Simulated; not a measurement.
Crystal: Mo2C.

```
Mo C
1.0
     3.05605    0.00000    0.00000
    -1.52802    2.64662    0.00000
     0.00000    0.00000    4.63896
Mo C
2 1
Direct
  0.66667 0.33333 0.75023
  0.33333 0.66667 0.24977
  0.00000 0.00000 0.50000
```

The cell comes from a database or a generator and needn't be the stable form of this composition.

Base run:

```yaml
Program: an electronic-structure code
Functional: PBEsol
Potentials_or_basis: built-in PAW
Cutoff: "420 eV (not typed: the program's choice for these potentials)"
k_mesh: 10 × 10 × 6
Occupations: fermi-dirac, width 0.05 eV
Spin: no spin polarisation
Hubbard_terms: Mo d U = 5 eV
```

Its results: band gap on the k mesh none (metal or under the smearing width); pressure -5.7 GPa; largest force 0.107 eV/Å.

Task: The run is repeated on the same cell with these changes: hubbard terms from Mo d U = 5 eV to Mo d U = 8 eV. What comes out?

Result: Band gap on the k mesh none (metal or under the smearing width); pressure -1.4 GPa; largest force 0.294 eV/Å.

Caveats: U without spin polarisation on a metal has little footing; the PAW data sets come from PBE, with cores solved anew for the run's functional, which leaves a small shift of forces and pressure; the U is typed as a test and isn't derived for this compound.

Timing: of two timed runs behind this (PBEsol+U band structure; inputs of 3 atoms), the shorter needed 8.2 s of wall time and the longer 9.7 s, on 2 threads of AMD EPYC (Zen 3). Launch command: `dft run input.yaml --threads 2 --pin off --max-ram 5632MiB --backend cpu --events-out ev --progress --plain --runs-dir out`. The hosts were shared, and the program was a development build.
